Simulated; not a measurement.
One structure, 3 elements: Na2H6Pt, Rb2H6Pt, Cs2H6Pt

Plane-wave DFT with scalar-relativistic PAW potentials, cutoff 420 eV, Γ-centred meshes chosen by cell and gap, Gaussian smearing with energies taken to zero width. Every cell was relaxed (cell and atoms) in a run of its own, within the symmetry of its start. Functional: PBE.

All members share space group Fm-3m and the same sites; only the element on one set of sites changes (Na, Rb, Cs). Members needn't be the stable form of their composition. Energies over the elements, where given, are against the elements' standard states in the same functional (H₂, N₂, O₂ and halogens uncorrected, Hg as a solid). The first member:

Space group Fm-3m (No. 225). a = 7.356 Å, b = 7.356 Å, c = 7.356 Å, α = 90.00°, β = 90.00°, γ = 90.00°
```csv
atom,site,symmetry,x,y,z
Na,8c,-43m,0.2500,0.7500,0.7500
H,24e,4m.m,0.5000,0.0000,0.7241
Pt,4a,m-3m,0.0000,0.0000,0.0000
```

Task: How do size, gap and binding change down the group?

Result:
| compound | V (Å³/atom) | a (Å) | gap on mesh (eV) | energy over elements (eV/atom) |
| --- | --- | --- | --- | --- |
| Na2H6Pt | 11.06 | 7.356 | 3.63 | -0.361 |
| Rb2H6Pt | 17.75 | 8.613 | 4.09 | -0.397 |
| Cs2H6Pt | 20.77 | 9.077 | 3.93 | -0.400 |

Over the series the volume grows at each step down the group; the gap has no steady trend; binding against the elements strengthens.

Spin-orbit coupling is left out, which matters for the bands of heavy elements.

Run times: 8 timed runs behind this took 2.2 to 11 s of wall time each (median 4.5 s), on 1 to 2 threads of Arm Neoverse V1 or Arm Neoverse V2 (where recorded). Launch command of the longest: `dft run input.yaml --threads 1 --pin off --max-ram 2560MiB --backend cpu --events-out ev --progress --plain --runs-dir out`. Some hosts were shared, so the times are rough. The program was a development build.
